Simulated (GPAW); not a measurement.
ZnS (Wurtzite-2H):

```
Zn S
1.0
     3.81100    0.00000    0.00000
    -1.90550    3.30042    0.00000
     0.00000    0.00000    6.23400
Zn S
2 2
Direct
  0.66667 0.33333 0.50000
  0.33333 0.66667 0.00000
  0.66667 0.33333 0.88500
  0.33333 0.66667 0.38500
```

- Program: GPAW 26.7.0
- Task: relaxation of cell and atoms
- Functional: AM05
- Potentials or basis: PAW data sets generated in the run's folder for this functional
- Cutoff: 600 eV
- Basis: pw
- k mesh: 6 × 6 × 3
- Occupations: fermi-dirac, width 0.05 eV
- Spin: no spin polarisation

At the start: pressure -0.6 GPa; volume 19.60 Å³/atom.

Problem. Where does the relaxation end?

Solution. Over 10 steps the energy falls by 5.6 meV/atom and the volume is 19.39 Å³/atom (-1.1 %); space group P6_3mc (No. 186, to 0.05 Å).

Step by step:
| step | energy change (eV) | largest force (eV/Å) | pressure (GPa) | volume (Å³) |
| --- | --- | --- | --- | --- |
| 1 | 0.0000 | 0.3122 | -0.60 | 78.41 |
| 2 | -0.0059 | 0.2703 | -0.59 | 78.35 |
| 3 | -0.0205 | 0.0605 | -0.28 | 77.90 |
| 4 | -0.0213 | 0.0110 | -0.33 | 77.95 |
| 5 | -0.0215 | 0.0077 | -0.29 | 77.91 |
| 6 | -0.0221 | 0.0008 | 0.11 | 77.49 |
| 7 | -0.0221 | 0.0045 | 0.13 | 77.47 |
| 8 | -0.0222 | 0.0108 | 0.13 | 77.47 |
| 9 | -0.0222 | 0.0134 | 0.10 | 77.49 |
| 10 | -0.0223 | 0.0096 | 0.05 | 77.55 |

Final structure:
```
Zn S
1.0
     3.79415    0.00000    0.00000
    -1.89708    3.28583    0.00000
     0.00000    0.00000    6.22045
Zn S
2 2
Cartesian
  1.8971 1.0953 3.1422
  0.0000 2.1906 0.0319
  1.8971 1.0953 5.4732
  0.0000 2.1906 2.3629
```

Caveat: the real-space grid changes only in steps as the cell moves.

Cost: the AM05 cell relaxation behind this (4 atoms in its input) took 4.9 min on one thread of Arm Neoverse V1. The host was shared, so the time is rough.
